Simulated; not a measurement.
**Ni$_{3}$Ge: moving Ge off its site**

Ni$_{3}$Ge, Pm-3m, a = 3.578 Å. The structure is a Materials Project entry; whether it is the stable form wasn't checked. The program: PBE, PAW, 420 eV, Γ-centred 14×14×14 mesh on 4 atoms, Gaussian smearing 0.15 eV; no spin polarisation.

```yaml
crystal:
  lattice:
    - [3.57792, 0.00000, 0.00000]
    - [0.00000, 3.57792, 0.00000]
    - [0.00000, 0.00000, 3.57792]
  atoms:
    - { symbol: Ni, position: [0.50000, 0.00000, 0.50000] }
    - { symbol: Ni, position: [0.00000, 0.50000, 0.50000] }
    - { symbol: Ni, position: [0.50000, 0.50000, 0.00000] }
    - { symbol: Ge, position: [0.00000, 0.00000, 0.00000] }
```

Atom 4 (Ge) moves by x along the unit vector (1.000, 0.000, 0.000), with its periodic images; all else is held. y is the free energy of the cell over the start, F the force along the path summed over the moved atoms. Symmetry makes y even in x.

| x (Å) | y (meV) | F (eV/Å) |
| --- | --- | --- |
| -0.100 | ? | ? |
| -0.060 | 10.58 | 0.35 |
| -0.020 | 1.17 | 0.12 |
| 0.000 | 0.00 | 0.00 |
| 0.030 | 2.64 | -0.18 |
| 0.040 | 4.69 | -0.23 |
| 0.050 | 7.34 | -0.29 |
| 0.070 | 14.42 | -0.41 |
| 0.080 | 18.86 | -0.47 |
| 0.090 | 23.92 | -0.54 |

Fit y = c2 x² + c4 x⁴ to the energies of the other rows, give the force constant, and predict energy and force of the missing row.

Least squares on the rows shown. y = 2927.3 x² + 3148.8 x⁴. The force constant is 2 c2 = 5.85 eV/Å² (for all images moving together, not for a lone atom). The force −dy/dx at the missing row is 0.60 eV/Å (computed 0.60). At x = -0.100 the fit asked for gives 29.59 meV. The run gave 29.58 meV, so the fit is 0.01 meV too high, a small miss on the scale of the series.

Cost: 10 runs of about 2.9 core-minutes in all, on Intel Xeon 6975P-C (Granite Rapids) (shared hosts).